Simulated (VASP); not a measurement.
Crystal: Nb2AlC.

```
Al Nb C
1.0
     3.12257    0.00000    0.00000
    -1.56128    2.70422    0.00000
     0.00000    0.00000   13.93807
Al Nb C
2 4 2
Direct
  0.33333 0.66667 0.75000
  0.66667 0.33333 0.25000
  0.33333 0.66667 0.08975
  0.66667 0.33333 0.58975
  0.66667 0.33333 0.91025
  0.33333 0.66667 0.41025
  0.00000 0.00000 0.00000
  0.00000 0.00000 0.50000
```

The cell is a database's computed one.

* Program: VASP 6.6.1
* Task: relaxation of cell and atoms
* Functional: PBEsol
* Potentials or basis: VASP PAW PBE potentials, release 64 (Al, Nb_sv, C)
* Cutoff: 600 eV
* k mesh: 15 × 15 × 3
* Occupations: methfessel-paxton, width 0.1 eV
* Spin: no spin polarisation

At the start: pressure -6.4 GPa; volume 14.71 Å³/atom.

Question: Where does the relaxation end?

Answer: Over 10 steps the energy falls by 9.7 meV/atom and the volume is 14.30 Å³/atom (-2.8 %); space group P6_3/mmc (No. 194, to 0.05 Å).

Step by step:
```
step  energy change (eV)  largest force (eV/Å)  pressure (GPa)  volume (Å³)
   1              0.0000                0.5084           -6.35       117.69
   2              0.2421                1.1078           15.19       108.03
   3             -0.0766                0.0294           -0.12       114.40
   4             -0.0766                0.0193            0.03       114.33
   5             -0.0766                0.0087            0.16       114.27
   6             -0.0772                0.0007            0.18       114.29
   7             -0.0772                0.0064            0.17       114.30
   8             -0.0772                0.0057            0.16       114.30
   9             -0.0771                0.0211           -0.28       114.53
  10             -0.0773                0.0037            0.00       114.38
```

Final structure:
```xyz
8
Lattice="3.0887 0.0000 0.0000 -1.5444 2.6749 0.0000 0.0000 0.0000 13.8437" Properties=species:S:1:pos:R:3 pbc="T T T"
Al    0.0000    1.7833   10.3828
Al    1.5444    0.8916    3.4609
Nb    0.0000    1.7833    1.2333
Nb    1.5444    0.8916    8.1551
Nb    1.5444    0.8916   12.6104
Nb    0.0000    1.7833    5.6886
C     0.0000    0.0000    0.0000
C     0.0000    0.0000    6.9218
```

Caveat: the PAW data sets were made with another functional, which shifts forces and pressure a little.

The PBEsol cell relaxation behind this (8 atoms in its input) needed 31 min of wall time on 2 MPI ranks of Intel Xeon Platinum 8375C (Ice Lake). The command was `mpirun -np 2 vasp_std > vasp.out`. The host was shared, so the time is rough.
